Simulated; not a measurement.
Strain response of MgRh

The calculation used DFT PBE, scalar-relativistic, plane waves, PAW. (420 eV cutoff, 14×14×14 k-mesh, Gaussian smearing of 0.10 eV, no spin polarisation)

Starting point, cell and atoms relaxed:

```
Mg Rh
1.0
     3.12228    0.00000    0.00000
     0.00000    3.12228    0.00000
     0.00000    0.00000    3.12228
Mg Rh
1 1
Cartesian
  0.0000 0.0000 0.0000
  1.5611 1.5611 1.5611
```

Deformation: biaxial strain in the a-b plane, with the length and tilt of c and the atoms relaxed, all within the symmetry that the strain leaves. Energies are extrapolated to zero smearing. Stress is positive in compression, on the Cartesian axes of the cell above.

Strains computed: -4.5, -3.0, -1.5, +1.5, +3.0, +4.5 %.

Q: At which strain does the energy stand 3.5 meV/atom over the relaxed crystal with σxx = 2.45, σyy = 2.45, σzz = 0.04 GPa?

A: -1.5 %.

Wall time of the runs with 2 atoms in the input, where recorded: PBE single point, 1.8 s; PBE cell relaxation (6 runs), 18 to 26 s each. They ran on one thread (processor not recorded). This isn't a like-for-like benchmark. The program was a development build.
